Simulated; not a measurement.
Relaxed (100) slab cut from BP (space group P6_3mc (No. 186)); the slab's formula is BP, its outer planes BP (top) and BP (bottom):

```xyz
16
Lattice="3.1793 0.0000 0.0000 0.0000 5.2744 0.0000 0.0000 0.0000 24.1778" Properties=species:S:1:pos:R:3 pbc="T T T"
B     0.0000    5.1213    7.8307
P     0.0000    3.3278    7.4973
B     1.5896    2.6580    8.3892
P     1.5896    0.7078    8.3793
B     1.5896    5.2755   10.2624
P     1.5896    3.3122   10.2475
B     0.0000    2.6515   11.1709
P     0.0000    0.6808   11.1668
B     0.0000    5.2887   13.0069
P     0.0000    3.3181   13.0110
B     1.5896    2.6382   13.9154
P     1.5896    0.6750   13.9304
B     1.5896    5.2953   15.7886
P     1.5896    3.3451   15.7986
B     0.0000    2.4841   16.3471
P     0.0000    0.6906   16.6806
```

Computed with DFT PBEsol, scalar-relativistic, plane waves, PAW. Plane waves to 420 eV, a k mesh through Γ of 8×5×1 on the computed 16-atom cell and Gaussian smearing (0.05 eV); no spin polarisation. A dipole correction removes the field between periodic images along c.

The potential is the smooth part; its values at the atoms depend on the PAW datasets.

(1) How does the plane-averaged electrostatic potential energy of an electron run along c, counted from the top of the valence band?

## Answers

(1)
| z (Å) | V (eV) |
| --- | --- |
| 2.69 | 5.00 |
| 2.98 | 5.00 |
| 3.28 | 5.00 |
| 3.58 | 5.00 |
| 3.88 | 5.00 |
| 4.18 | 5.00 |
| 4.48 | 4.99 |
| 4.78 | 4.99 |
| 5.07 | 4.96 |
| 5.37 | 4.92 |
| 5.67 | 4.81 |
| 5.97 | 4.56 |
| 6.27 | 3.99 |
| 6.57 | 2.71 |
| 6.87 | -0.25 |
| 7.16 | -4.88 |
| 7.46 | -9.61 |
| 7.76 | -13.16 |
| 8.06 | -14.79 |
| 8.36 | -13.08 |
| 8.66 | -9.02 |
| 8.95 | -3.27 |
| 9.25 | -0.14 |
| 9.55 | -1.30 |
| 9.85 | -6.25 |
| 10.15 | -10.67 |
| 10.45 | -12.01 |
| 10.75 | -12.14 |
| 11.04 | -11.88 |
| 11.34 | -9.93 |
| 11.64 | -4.94 |
| 11.94 | -0.68 |
| 12.24 | -0.68 |
| 12.54 | -4.94 |
| 12.84 | -9.93 |
| 13.13 | -11.88 |
| 13.43 | -12.14 |
| 13.73 | -12.01 |
| 14.03 | -10.67 |
| 14.33 | -6.25 |
| 14.63 | -1.30 |
| 14.92 | -0.14 |
| 15.22 | -3.27 |
| 15.52 | -9.02 |
| 15.82 | -13.08 |
| 16.12 | -14.79 |
| 16.42 | -13.16 |
| 16.72 | -9.61 |
| 17.01 | -4.88 |
| 17.31 | -0.25 |
| 17.61 | 2.71 |
| 17.91 | 3.99 |
| 18.21 | 4.56 |
| 18.51 | 4.81 |
| 18.80 | 4.92 |
| 19.10 | 4.96 |
| 19.40 | 4.99 |
| 19.70 | 4.99 |
| 20.00 | 5.00 |
| 20.30 | 5.00 |
| 20.60 | 5.00 |
| 20.89 | 5.00 |
| 21.19 | 5.00 |
| 21.49 | 5.00 |

The vacuum level lies 5.00 eV above the top of the valence band.

The reference crystal is the wurtzite form of BP, which isn't its usual structure.

Cost: 1 run of about 6.3 core-minutes, on Intel Xeon Processor @ 2.50GHz (Skylake/Cascade Lake) (shared hosts).